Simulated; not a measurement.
Runs of the program on Ag. Symmetry: Im-3m, No. 229, cubic system. The conventional cell has a = 3.311 Å, b = 3.311 Å, c = 3.311 Å, α = 90.00°, β = 90.00°, γ = 90.00°. Ag (site symmetry m-3m) is surrounded by 8 Ag at 2.87 Å. This isn't the form of Ag at room conditions, which is fcc.

```tsv
task	level	spin	cell	k mesh	cutoff (eV)	points for each segment of the path	gap on the mesh (eV)	pressure (GPa)	relaxed volume (Å³/atom)
relaxation of cell and atoms	PBEsol+D4	off	relaxed	11 × 11 × 11	420	-	none	0.0	16.37
relaxation of cell and atoms	PBEsol+D3(BJ)	off	relaxed	11 × 11 × 11	420	-	none	0.0	16.04
relaxation of cell and atoms	RPBE+D3(BJ)	off	relaxed	11 × 11 × 11	420	-	none	0.0	14.23
relaxation of cell and atoms	RPBE+D4	off	relaxed	11 × 11 × 11	420	-	none	0.0	(a)
band structure	r2SCAN	SOC, no magnetisation	as given	8 × 8 × 8	500	14	none	(b)	-
```

Alike in all rows: potentials or basis built-in PAW; smearing fermi-dirac 0.05 eV.

Task: Fill in the values left out.

Result: (a) 17.09; (b) -3.6.

Caveats: the PAW data sets come from PBE, with cores solved anew for the run's functional, which leaves a small shift of forces and pressure; the plane-wave basis is chosen anew once the cell has moved, so the energies of steps on either side of that aren't comparable (some runs); pairwise dispersion overbinds metals, which lowers pressure and volume (some runs); the volume moved by over 15 % (some runs).

A k mesh can miss the band edges, and rows without SOC leave out spin-orbit coupling on Ag.

A gap of «none» marks a metal or a gap under the smearing width.

Runs at the PBE level aren't shown here.

Wall-clock times: PBEsol+D3(BJ) cell relaxation, 2.9 s; RPBE+D4 cell relaxation, 3.1 s; RPBE+D3(BJ) cell relaxation, 3.3 s; PBEsol+D4 cell relaxation, 3.3 s; r2SCAN band structure with spin-orbit coupling, 10 s. They ran on 2 threads of Arm Neoverse V1. The times give a sense of scale, and aren't a controlled comparison. The hosts were shared, so the times are rough. The program was a development build.
